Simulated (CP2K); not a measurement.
Crystal: AlAs.

```
As Al
1.0
     3.74548    0.00000    0.00000
     1.87274    3.24368    0.00000
     1.87274    1.08123    3.05817
As Al
1 1
Direct
  0.00000 0.00000 0.00000
  0.50000 0.50000 0.50000
```

Measurements of this composition are mostly on another form, of space group No. 216.

Base run:

| Property | Result |
| --- | --- |
| Program | CP2K 2026.2 |
| Functional | PBEsol |
| Potentials or basis | POTENTIAL_UZH As GTH-PBE-q5, Al GTH-PBE-q3; TZVP-MOLOPT-PBE-GTH basis |
| Density cutoff | 6123 eV |
| k mesh | 9 × 9 × 9 |
| Occupations | fermi-dirac, width 0.05 eV |
| Spin | no spin polarisation |

Its results: band gap on the k mesh none (metal or under the smearing width); pressure -0.2 GPa.

Task: After a change of settings the same cell gave: band gap on the k mesh none (metal or under the smearing width); pressure -1.6 GPa. Which change was it?
A. dispersion from none to D3(BJ)
B. dispersion from none to D3
C. dispersion from none to rVV10
D. dispersion from none to D3(BJ)+ATM

Result: B.

Dispersion adds attraction, which lowers the pressure at fixed volume and, as a term added to the energy, leaves the levels alone.

Caveats: the potentials were made for another functional, which shifts forces and pressure; the basis of atomic orbitals isn't converged, which shifts pressures, moduli and gaps; pairwise dispersion overbinds metals, which lowers pressure and volume (some runs).

Time and hardware: 6 timed runs behind this (inputs of 2 atoms) took 22 to 34 s of wall time each (median 22 s), on one thread of Arm Neoverse V2. For example: PBEsol+D3 single point, 22 s; PBEsol+D4 single point, 22 s; PBEsol+D3(BJ) single point, 22 s; PBEsol single point, 22 s. The times give a sense of scale, and aren't a controlled comparison. The hosts were shared with other jobs, which can slow a run.
